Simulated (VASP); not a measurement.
# TiSe: single point with PBE

TiSe:

```xyz
4
Lattice="3.5590 0.0000 0.0000 -1.7795 3.0822 0.0000 0.0000 0.0000 6.2200" Properties=species:S:1:pos:R:3 pbc="T T T"
Ti    0.0000    0.0000    0.0000
Ti    0.0000    0.0000    3.1100
Se    0.0000    2.0548    1.5550
Se    1.7795    1.0274    4.6650
```

```
Program                : VASP 6.6.1
Task                   : single point
Functional             : PBE
Potentials or basis    : VASP PAW PBE potentials, release 64 (Ti_sv, Se)
Cutoff                 : 520 eV
k mesh                 : 6 × 6 × 3
Occupations            : fermi-dirac, width 0.05 eV
Spin                   : collinear spin, typed start
Starting moments       : [1.0, -1.0, 0.0, 0.0] μB
Dipole correction      : no
Further INCAR settings : ALGO = Fast; EDIFF = 1e-06; NBANDS = 30
```

```yaml
Pressure: 4.6 GPa
Band_gap_on_the_k_mesh: none (metal or under the smearing width)
Net_moment: 0.00 μB per cell
Valence_electrons_inside_the_program's_atomic_spheres: Ti 10.30; Se 3.99
```

Stress tensor (GPa, compression positive):
```
 1.67  0.00  0.00
 0.00  1.67  0.00
 0.00  0.00 10.48
```

Levels at points of the mesh, in eV from the Fermi level:
Spin up:
```csv
k point,band 15,band 16,band 17,band 18,band 19,band 20,band 21,band 22
"(0.00, 0.00, 0.00)",-1.86,-1.66,-1.66,-0.43,-0.43,-0.39,-0.39,1.20
"(0.50, 0.00, 0.00)",-4.45,-3.37,-2.00,-0.26,0.72,1.12,1.31,1.44
```
Spin down:
| k point | band 14 | band 15 | band 16 | band 17 | band 18 | band 19 | band 20 | band 21 | band 22 | band 23 |
| --- | --- | --- | --- | --- | --- | --- | --- | --- | --- | --- |
| (0.00, 0.00, 0.00) | -2.31 | -1.86 | -1.66 | -1.66 | -0.43 | -0.43 | -0.39 | -0.39 | 1.20 | 1.20 |
| (0.50, 0.00, 0.00) | -4.90 | -4.45 | -3.37 | -2.00 | -0.26 | 0.72 | 1.12 | 1.31 | 1.44 | 1.92 |

Wall time 110 s on 1 thread of AMD EPYC 7R13 Processor (Zen 3), with other jobs on the host, peak memory 0.19 GiB.
